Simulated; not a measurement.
This script for relaxations under a series of pressures of NbC, space group Fm-3m with the DFT code, driven from Python holds a mistake.

The script, `compress_nbc.py`:
```python
# -*- coding: utf-8 -*-
"""Cell of NbC under pressure."""

import dft as az
import numpy as np

XC = "pbesol"
CUTOFF_EV = 420
KSPACING = 0.2
WIDTH_EV = 0.1

def edges_and_angles(cell):
    cell = np.asarray(cell)
    a, b, c = np.linalg.norm(cell, axis=1)
    cosines = cell[1] @ cell[2] / (b * c), cell[0] @ cell[2] / (a * c), cell[0] @ cell[1] / (a * b)
    return (a, b, c, *np.degrees(np.arccos(cosines)))

vectors = np.array([
    [0.0, 2.23455, 2.23455],
    [2.23455, 0.0, 2.23455],
    [2.23455, 2.23455, 0.0],
])
cell = (
    az.Lattice.of(vectors)
    .atom("Nb", (0.0, 0.0, 0.0))
    .atom("C", (0.5, 0.5, 0.5))
)

setup = (
    cell.calculation()
    .functional(XC)
    .pseudopotentials("paw")
    .basis(CUTOFF_EV)
    .kpoints(spacing=KSPACING)
    .occupations(az.OccupationsMethod.COLD, width=WIDTH_EV)
)

# H = F + PV, with 1 GPa A^3 = 1/160.21766 eV
rows = []
for pressure in [0, 10, 20, 30, 40]:
    done = setup.relax(cell=True, pressure=pressure, force_tolerance=-0.01, max_steps=30).run(threads=1)
    cell = done.lattice.cell_ang
    n_atoms = len(done.lattice.sites)
    volume = abs(np.linalg.det(cell)) / n_atoms
    enthalpy = done.report["free_energy_ev"] / n_atoms + pressure * volume / 160.21766
    rows.append((pressure, volume, enthalpy, *edges_and_angles(cell)))
    print(f"{pressure} GPa done: {volume:.4f} A^3/atom")

print(" P (GPa)  V (A^3/atom)  H (eV/atom)     a       b       c")
for row in rows:
    print("{:8.1f} {:12.4f} {:14.5f} {:7.4f} {:7.4f} {:7.4f}".format(*row[:6]))
p, v = np.array([row[0] for row in rows], float), np.array([row[1] for row in rows])
print("mean bulk modulus between rows (GPa):", np.round(-np.diff(p) / np.diff(np.log(v)), 1))
```

```console
$ python compress_nbc.py
Traceback (most recent call last):
  File "compress_nbc.py", line 41, in <module>
    done = setup.relax(cell=True, pressure=pressure, force_tolerance=-0.01, max_steps=30).run(threads=1)
  ...
dft.RefusalError: invalid value for `relax.f_tol`: must be finite and > 0; got -0.01 eV/Å
```
(Library frames cut from the traceback.)

Find the fault and give the corrected script.

The fault: force tolerance negative. The change:

```diff
--- before
+++ after
@@ -40,3 +40,3 @@
 for pressure in [0, 10, 20, 30, 40]:
-    done = setup.relax(cell=True, pressure=pressure, force_tolerance=-0.01, max_steps=30).run(threads=1)
+    done = setup.relax(cell=True, pressure=pressure, force_tolerance=0.005, max_steps=30).run(threads=1)
     cell = done.lattice.cell_ang
```

After the fix:

```console
$ python compress_nbc.py
0 GPa done: 11.0130 A^3/atom
10 GPa done: 10.6945 A^3/atom
20 GPa done: 10.4178 A^3/atom
30 GPa done: 10.1731 A^3/atom
40 GPa done: 9.9539 A^3/atom
 P (GPa)  V (A^3/atom)  H (eV/atom)     a       b       c
     0.0      11.0130    -2371.69355  3.1464  3.1464  3.1464
    10.0      10.6945    -2371.01636  3.1158  3.1158  3.1158
    20.0      10.4178    -2370.35769  3.0887  3.0887  3.0887
    30.0      10.1731    -2369.71524  3.0643  3.0643  3.0643
    40.0       9.9539    -2369.08723  3.0421  3.0421  3.0421
mean bulk modulus between rows (GPa): [340.8 381.4 420.7 459.1]
```

Caveats:
- Total energies depend on the potentials; only differences at equal settings carry meaning.
- At a fixed pressure a relaxation lowers the enthalpy F + PV, while F alone can rise.
- The structure is a deposited one; some such entries were measured under pressure or heat, so a shift against it needn't be the functional's error alone.
- Symmetry holds the cell in this phase, whether or not it is the stable one at each pressure.
- Finished in 50 s on 1 thread of Intel(R) Xeon(R) Processor @ 2.30GHz, with other jobs on the host, peak memory 0.54 GiB.
